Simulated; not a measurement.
The cell is the one relaxed in the Materials Project (mp-2757), not relaxed further here; entries there can be hypothetical. The listed cell was then made from it by scaling, straining or moving an atom.

An input for CdAu: DFT, PBE, PAW with the program's default frozen-core files, scalar-relativistic.

Command: `dft run input.yaml --threads 1 --pin off --max-ram 2048MiB --backend cpu --events-out ev --progress --plain --runs-dir out` The run took 3.8 s on 1 thread of Intel(R) Xeon(R) Platinum 8488C (Sapphire Rapids) (shared host).

```yaml
crystal:
  lattice:
    - [3.3270058953, 0.0, 0.0]
    - [0.0, 3.3270058953, 0.0]
    - [0.0, 0.0, 3.3270058953]
  atoms:
    - { symbol: Cd, position: [0.0, 0.0, 0.0] }
    - { symbol: Au, position: [0.5, 0.5, 0.5] }
kpoints:
  mp_grid: { grid: [10, 10, 10] }
scf:
  occupations: { method: fermi_dirac, width: 0.03 }
hamiltonian:
  xc: pbe
  pseudopotentials: { kind: paw }
output:
  forces: true
  stress: true
  eigenvalues: true
  efg: { contact_densities: true }
  write_density: true
  write_potential: true
  elf: true
  volumetric_format: npy
```

Set-up and iterations as logged by the program (the results part is left out, to be predicted):

```
Engine: dft
Pseudopotentials: kind: paw
Pseudopotential: Cd, paw, valence charge 20, recommended cutoff 420 eV (normal)
Pseudopotential: Au, paw, valence charge 19, recommended cutoff 420 eV (normal)
Functional definition: PBE
  parameter kappa = 0.804
  parameter beta = 0.06672455060314922
  exchange = pbe_x(kappa = kappa, mu = beta*pi^2/3)
  correlation = pbe_c(beta = beta)
Crystal: 2 atoms, lattice volume = 36.827 Å³
Basis set: ecut = 420 eV, 739 PW (Γ), exchange–correlation on 48×48×48 points (8 copies of the dense FFT grid, shifted against one another)
Bands: 24, of which v1, the nominal top of the filled ones, is band 20 counted from 1 (19 counted from 0)
Symmetry: 48 space group operations
Space group: Pm-3m (ITA 221), of the structure as read, at distance tolerance 3.3e-5 Å
k-points: 56 of 1000
Non-local potential: Cd, projectors of the file, l = 0: 3, l = 1: 2, l = 2: 2, l = 3: 1
Non-local potential: Au, projectors of the file, l = 0: 3, l = 1: 2, l = 2: 2, l = 3: 1
PAW form: soft (Blöchl's): semilocal exchange-correlation on the pseudo side does not see the compensation charge
PAW one-centre angular grid: Cd, 590 points (default); XC on 64 Gauss nodes
PAW one-centre angular grid: Au, 590 points (default); XC on 64 Gauss nodes
Initial density: superposition of atomic densities (neutral atoms: chi_scale 0, normalization atom), corrected by the library's trained network
Initial wavefunctions: pseudopotential atomic-orbital guess
Functional: x = pbe(κ = 0.804, μ = 0.2195149727645171), c = pbe(β = 0.06672455060314922)
SCF iter   1: F=—  HF=-21404.101653 eV  |F-HF|=—  |Δ(HF+E_count)|=         —  Δρ=1.96e-3  dr2=1.47e-3  ethr=1.77e-3  ⟨swp⟩=5.8  Hψ=5432  notcnv=0
SCF iter   2: F=—  HF=-21404.102203 eV  |F-HF|=—  |Δ(HF+E_count)|=   5.50e-4  Δρ=1.03e-3  dr2=3.66e-4  ethr=3.76e-6  ⟨swp⟩=2.1  Hψ=2355  notcnv=0
SCF iter   3: F=—  HF=-21404.102198 eV  |F-HF|=—  |Δ(HF+E_count)|=   4.85e-6  Δρ=3.01e-4  dr2=2.34e-5  ethr=9.37e-7  ⟨swp⟩=2.2  Hψ=1824  notcnv=0
SCF iter   4: F=—  HF=-21404.102218 eV  |F-HF|=—  |Δ(HF+E_count)|=   2.01e-5  Δρ=5.04e-5  dr2=7.80e-7  ethr=6.01e-8  ⟨swp⟩=2.3  Hψ=2368  notcnv=0
iter 5 did not close the SCF: its close was put off for the readings that it lacked (scf_convergence_deferred on its scf_iter line)
SCF iter   5: F=-21404.102219 eV  HF=-21404.102219 eV  |F-HF|=2.49e-8  |Δ(HF+E_count)|=   3.05e-7  Δρ=1.53e-5  dr2=4.99e-8  ethr=2.00e-9  ⟨swp⟩=2.0  Hψ=1886  notcnv=0
SCF iter   6: F=-21404.102219 eV  HF=-21404.102219 eV  |F-HF|=1.51e-9  |Δ(HF+E_count)|=   3.41e-9  Δρ=4.24e-6  dr2=3.56e-9  ethr=1.28e-10  ⟨swp⟩=5.9  Hψ=7867  notcnv=0
```

(1) What pressure will this run report?

Results:

(1) 5.77 GPa (positive in compression).
